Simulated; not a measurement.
In2Pt: pressure against volume

In2Pt, Fm-3m, a = 6.404 Å. The structure is a COD entry; whether it is the stable form wasn't checked. The program: r2SCAN, PAW, 500 eV, Γ-centred 12×12×12 mesh on 3 atoms, Gaussian smearing 0.10 eV; no spin polarisation. Symmetry fixes shape and atoms, so the cell is only scaled; pressure is positive in compression.

```tsv
V (Å³/atom)	P (GPa)
20.576	?
21.233	3.55
21.890	0.00
22.546	-2.94
23.203	-5.37
```

**Question.** Take V0 = 21.890 Å³/atom, fit the third-order Birch–Murnaghan form to the other rows, and predict the missing pressure.

**Answer.** With the Eulerian strain f = ½[(V0/V)^(2/3) − 1] and y = P/[3f(1 + 2f)^(5/2)], the form is the line y = B0 + 1.5 B0 (B0′ − 4) f. Rows (f, y): 0.01026, 109.6; -0.00975, 105.6; -0.01905, 103.5. Means f = -0.006180, y = 106.23; Σ(Δf)² = 0.0004487, ΣΔfΔy = 0.09279; the slope is their ratio. y = 107.5 + 206.8 f GPa, so B0 = 107.5 GPa and B0′ = 4 + 2 × (206.8)/(3 × 107.5) = 5.28. At V = 20.576, f = 0.02107, y = 111.86 and P = 7.84 GPa. The run gave 7.81 GPa, so the fit is 0.03 GPa too high, a small miss on the scale of the series. The form still works here, 33 % of the fitted range beyond its end.

Spin–orbit coupling is left out, which can shift energies with elements as heavy as these.

Wall time of the runs with 3 atoms in the input, where recorded: r2SCAN single point (4 runs), 17 to 19 s each; r2SCAN cell relaxation, 90 s. They ran on one thread of Arm Neoverse V1. This isn't a like-for-like benchmark. The hosts were shared, and the program was a development build.
